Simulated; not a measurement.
LiPb: the effect of functional

The system is LiPb.

```
CELL_PARAMETERS angstrom
2.49350 1.43962 2.06267
-2.49350 1.43962 2.06267
0.00000 -2.87925 2.06267
ATOMIC_POSITIONS crystal
Pb 0.00000 0.00000 0.00000
Li 0.50000 0.50000 0.50000
```

Alike in all runs:

```yaml
Program: an electronic-structure code
Task: band structure
Potentials_or_basis: all-electron LAPW, scalar-relativistic
Basis_error_allowed: 0.001 eV/atom
k_mesh: 8 × 8 × 8
Occupations: fermi-dirac, width 0.05 eV
Spin: no spin polarisation
```

```csv
functional,cutoff,pressure (GPa)
LDA,150 eV (chosen from the basis error),-2.3
PBEsol,150 eV (chosen from the basis error),?
RPBE,149 eV (chosen from the basis error),2.3
revPBE,149 eV (chosen from the basis error),2.0
BLYP,150 eV (chosen from the basis error),2.9
```

Q: What does the run with functional PBEsol give?

A: Pressure -0.8 GPa.

Runs at the PBE level aren't shown here.

Timing: 5 timed runs behind this (inputs of 2 atoms) took 12 to 13 s of wall time each (median 12 s), on one thread of Arm Neoverse V1. The hosts were shared with other jobs. The program was a development build.
